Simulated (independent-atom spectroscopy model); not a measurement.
Simulated ion backscattering from a thin film (Rutherford cross sections with L'Ecuyer screening, mean atomic weights, no energy loss or resonances); ideal resolution, and atoms about as light as the ion give no peak. Conditions: 2 MeV ⁴He ions, scattering angle 170°.

Q: Which composition gives this spectrum?

```tsv
energy (keV)	relative intensity
1722	100.0
1826	79.0
```

In this model the signal per atom, relative to the largest, is 0.422 for the peak at 1722, 1.00 for the peak at 1826.

A. Lu₂Pd
B. LuPd₃
C. Lu₃Pd₄
D. LuPd

A: B. Assignments: 1722 Pd, 1826 Lu. Intensity over signal per atom gives Pd 100.0/0.422 ≈ 240, Lu 79.0/1.00 ≈ 79, in the ratio 3 : 1.
